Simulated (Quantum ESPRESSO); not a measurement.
## NbRu: equation of state with LDA

NbRu:

```
CELL_PARAMETERS angstrom
3.00000 0.00000 0.00000
0.00000 3.00000 0.00000
0.00000 0.00000 3.38000
ATOMIC_POSITIONS crystal
Ru 0.50000 0.50000 0.50000
Nb 0.00000 0.00000 0.00000
```

| Quantity | Value |
| --- | --- |
| Program | Quantum ESPRESSO 7.5 |
| Task | equation of state |
| Functional | LDA |
| Potentials or basis | GBRV 1.5 LDA |
| Cutoff | 612 eV |
| Density cutoff | 4898 eV |
| k mesh | 9 × 9 × 8 |
| Occupations | fermi-dirac, width 0.05 eV |
| Spin | no spin polarisation |
| Form of the LDA correlation | PZ81 |
| Mixing beta | 0.5 |
| Most SCF iterations | 120 |
| SCF threshold | 4e-10 Ry |

| Property | Result |
| --- | --- |
| Equilibrium volume | 15.18 Å³/atom |
| Bulk modulus at fixed shape and positions | 266 GPa |
| Pressure derivative of the bulk modulus | 4.2 |

Energy against volume, from the lowest point:
```tsv
volume (Å³/atom)	energy (meV/atom)
14.297	47.57
14.602	19.71
14.906	4.28
15.210	0.00
15.514	5.72
15.818	20.54
16.123	43.50
```

All runs of the series together: 45 s on 2 threads of AMD EPYC 9R45 96-Core Processor (Zen 5) (shared host).

Caveat: the cell was scaled at fixed shape and fractional positions, which overstates the stiffness of a crystal with free parameters, most of all of layers and chains.
